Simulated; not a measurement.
An input and the part of its output that reports the observables at the nuclei.

The cell is a computed structure from the Materials Project (it need not be an observed phase).

```yaml
crystal:
  lattice:
    - [7.7545791944, 0.0, 0.0]
    - [-3.8772895972, 6.715662578, 0.0]
    - [0.0, 0.0, 19.4394394995]
  atoms:
    - { symbol: Cs, position: [0.6666666667, 0.3333333333, 0.57477692] }
    - { symbol: Cs, position: [0.3333333333, 0.6666666667, 0.42522308] }
    - { symbol: Cs, position: [0.3333333333, 0.6666666667, 0.07477692] }
    - { symbol: Cs, position: [0.6666666667, 0.3333333333, 0.92522308] }
    - { symbol: Cs, position: [0.0, 0.0, 0.75] }
    - { symbol: Cs, position: [0.0, 0.0, 0.25] }
    - { symbol: Sc, position: [0.6666666667, 0.3333333333, 0.15569936] }
    - { symbol: Sc, position: [0.3333333333, 0.6666666667, 0.84430064] }
    - { symbol: Sc, position: [0.3333333333, 0.6666666667, 0.65569936] }
    - { symbol: Sc, position: [0.6666666667, 0.3333333333, 0.34430064] }
    - { symbol: Br, position: [0.33974598, 0.16987299, 0.08808137] }
    - { symbol: Br, position: [0.66025402, 0.83012701, 0.91191863] }
    - { symbol: Br, position: [0.83012701, 0.16987299, 0.08808137] }
    - { symbol: Br, position: [0.66025402, 0.83012701, 0.58808137] }
    - { symbol: Br, position: [0.16987299, 0.83012701, 0.91191863] }
    - { symbol: Br, position: [0.33974598, 0.16987299, 0.41191863] }
    - { symbol: Br, position: [0.83012701, 0.66025402, 0.08808137] }
    - { symbol: Br, position: [0.16987299, 0.83012701, 0.58808137] }
    - { symbol: Br, position: [0.16987299, 0.33974598, 0.91191863] }
    - { symbol: Br, position: [0.83012701, 0.16987299, 0.41191863] }
    - { symbol: Br, position: [0.16987299, 0.33974598, 0.58808137] }
    - { symbol: Br, position: [0.83012701, 0.66025402, 0.41191863] }
    - { symbol: Br, position: [0.02204919, 0.511024595, 0.75] }
    - { symbol: Br, position: [0.97795081, 0.488975405, 0.25] }
    - { symbol: Br, position: [0.488975405, 0.511024595, 0.75] }
    - { symbol: Br, position: [0.511024595, 0.488975405, 0.25] }
    - { symbol: Br, position: [0.488975405, 0.97795081, 0.75] }
    - { symbol: Br, position: [0.511024595, 0.02204919, 0.25] }
kpoints:
  mp_grid: { grid: [4, 4, 2] }
scf:
  occupations: { method: fermi_dirac, width: 0.02 }
hamiltonian:
  xc: r2scan
  pseudopotentials: { kind: paw }
output:
  forces: true
  stress: true
  populations: true
  efg:
    quadrupole_moments_barn: { Cs: -0.00343, Sc: -0.22, Br: 0.2579 }
    contact_densities: true
  write_density: true
  write_potential: true
  elf: true
  volumetric_format: npy
```

```sh
dft run input.yaml --threads 2 --pin off --max-ram 5120MiB --backend cpu --events-out ev --progress --plain --runs-dir out
```

Of the output, the block on the nuclei alone is shown; the set-up, the SCF iterations, energies, forces and stress are cut. One atom of each set with nearly equal values is shown.

```
--- PAW observables at the nuclei: V_zz in 10²¹ V/m², potentials from the cell's mean, atoms counted from 1 ---
  atom   1  Cs V_zz =    +2.502847   η = 0.0000   by run symmetry: allowed   C_q = -0.2076 MHz
            electrostatic potential = -9371.775163 V   contact ρ = 1899487.867498 e/Å³
  atom   5  Cs V_zz =    -1.391322   η = 0.0000   by run symmetry: allowed   C_q = +0.1154 MHz
            electrostatic potential = -9371.842288 V   contact ρ = 1899488.068929 e/Å³
  atom   7  Sc V_zz =    +0.544569   η = 0.0000   by run symmetry: allowed   C_q = -2.8969 MHz
            electrostatic potential = -2362.704183 V   contact ρ = 48501.511769 e/Å³
  atom  11  Br V_zz =    +8.498281   η = 0.0236   by run symmetry: allowed   C_q = +52.9952 MHz
            electrostatic potential = -4906.316614 V   contact ρ = 292997.929896 e/Å³
  atom  23  Br V_zz =   -12.247611   η = 0.3760   by run symmetry: allowed   C_q = -76.3760 MHz
            electrostatic potential = -4905.804932 V   contact ρ = 292997.178004 e/Å³
```

Hardware: 2 threads of Arm Neoverse N1 (aarch64; 36 cores open to the job, memory cap 5.0 GiB, no GPU), a shared host with a load of 0.9 a core. Wall time 4.3 min, CPU time 8.4 min, peak memory 4.2 GiB.

Without spin–orbit coupling (the program notes it for Cs) the gradients can shift by some per cent, and by up to a factor of two, as the program warns.
